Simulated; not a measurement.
A first try at an all-electron equation of state of AlAs, space group Fm-3m, using the program, Python API.

Notebook, run cell by cell (the value of a cell's last expression is shown):

```python
import dft
from ase.eos import EquationOfState
from ase.units import GPa
import numpy as np
```

```python
vectors0 = np.array([
    [0.0, 2.648456, 2.648456],
    [2.648456, 0.0, 2.648456],
    [2.648456, 2.648456, 0.0],
])
sites = [
    ('Al', (0.5, 0.5, 0.5)),
    ('As', (0.0, 0.0, 0.0)),
]
```

```python
def on_lattice(cell):
    crystal = dft.Crystal(lattice=dft.Lattice.of(cell))
    for symbol, position in sites:
        crystal = crystal.atom(symbol, position)
    return crystal
```

```python
volumes, energies = [], []
for scale in np.linspace(0.92, 1.08, 5):
    cell = vectors0 * scale ** (1 / 3)
    base = (
        on_lattice(cell).calculation()
        .functional(dft.Functional.PBESOL)
        .occupations(dft.OccupationsMethod.FIXED)
        .kpoints(6, 6, 6)
        .pseudopotentials('all_electron', lapw=True)
    )
    rep = base.run(threads=1).report
    volumes.append(abs(np.linalg.det(cell)) / len(sites))
    energies.append(rep['free_energy_ev'] / len(sites))
    print(f'{scale:.3f} {volumes[-1]:9.4f} A^3/atom {energies[-1]:16.5f} eV/atom  (estimated basis error {1000 * rep["lapw_basis_errors"]["total_ev_per_atom"]:.2f} meV/atom)')
v0, e0, bulk = EquationOfState(volumes, energies, eos='birchmurnaghan').fit()
print(f'V0 = {v0:.4f} A^3/atom, B0 = {bulk / GPa:.1f} GPa')
```

    RunWarning: iter 1: σ=0 fill of 17 bands saw a band overlap (occupied 11.7325 eV > unoccupied 9.9783 eV) — on an unconverged iterate often a transient of an unconverged empty band; one that stands at the close is told there (band_overlap_at_count); if the run fails to converge, the spectrum is likely genuinely [...]
    RunWarning: the bands overlap at the fill by count (17 filled at each k-point of a channel): the highest filled level, 12.096999 eV at k-index 8, stands 2.3214 eV over the lowest empty one, 9.775612 eV at k-index 12, so that a fill of the lowest levels lies lower and no gap is reported. A metal, or a carrier in a [...]
    0.920   17.0909 A^3/atom     -34037.82177 eV/atom  (estimated basis error 0.09 meV/atom)
    0.960   17.8340 A^3/atom     -34037.83255 eV/atom  (estimated basis error 0.09 meV/atom)
    1.000   18.5771 A^3/atom     -34037.82523 eV/atom  (estimated basis error 0.09 meV/atom)
    1.040   19.3202 A^3/atom     -34037.80343 eV/atom  (estimated basis error 0.09 meV/atom)
    1.080   20.0633 A^3/atom     -34037.77008 eV/atom  (estimated basis error 0.08 meV/atom)
    V0 = 17.8775 A^3/atom, B0 = 92.3 GPa

No error stopped it. What is wrong with the input all the same?

The fault: fixed occupations, though the bands overlap at this level of theory. The correction:

```diff
--- before
+++ after
@@
         .functional(dft.Functional.PBESOL)
-        .occupations(dft.OccupationsMethod.FIXED)
+        .occupations('fermi_dirac', width=0.05)
         .kpoints(6, 6, 6)
```

Notebook, run cell by cell (the value of a cell's last expression is shown):

(earlier cells as before)

```python
volumes, energies = [], []
for scale in np.linspace(0.92, 1.08, 5):
    cell = vectors0 * scale ** (1 / 3)
    base = (
        on_lattice(cell).calculation()
        .functional(dft.Functional.PBESOL)
        .occupations('fermi_dirac', width=0.05)
        .kpoints(6, 6, 6)
        .pseudopotentials('all_electron', lapw=True)
    )
    rep = base.run(threads=1).report
    volumes.append(abs(np.linalg.det(cell)) / len(sites))
    energies.append(rep['free_energy_ev'] / len(sites))
    print(f'{scale:.3f} {volumes[-1]:9.4f} A^3/atom {energies[-1]:16.5f} eV/atom  (estimated basis error {1000 * rep["lapw_basis_errors"]["total_ev_per_atom"]:.2f} meV/atom)')
v0, e0, bulk = EquationOfState(volumes, energies, eos='birchmurnaghan').fit()
print(f'V0 = {v0:.4f} A^3/atom, B0 = {bulk / GPa:.1f} GPa')
```

    0.920   17.0909 A^3/atom     -34037.91617 eV/atom  (estimated basis error 0.08 meV/atom)
    0.960   17.8340 A^3/atom     -34037.93418 eV/atom  (estimated basis error 0.09 meV/atom)
    1.000   18.5771 A^3/atom     -34037.93371 eV/atom  (estimated basis error 0.09 meV/atom)
    1.040   19.3202 A^3/atom     -34037.91832 eV/atom  (estimated basis error 0.09 meV/atom)
    1.080   20.0633 A^3/atom     -34037.89084 eV/atom  (estimated basis error 0.08 meV/atom)
    V0 = 18.1784 A^3/atom, B0 = 87.9 GPa

Caveats:
- All-electron totals depend on functional, relativistic treatment and basis; only differences at equal settings carry meaning.
- The mesh is modest for a metal, so energies can be off by several to tens of meV an atom and pressures by half a GPa or more; differences at equal mesh fare better.
- The structure comes from a database of computed cells and needn't be a stable or known phase.
- The whole script took 15 s on 1 thread of Arm Neoverse V2 (shared host), peak memory 0.34 GiB.
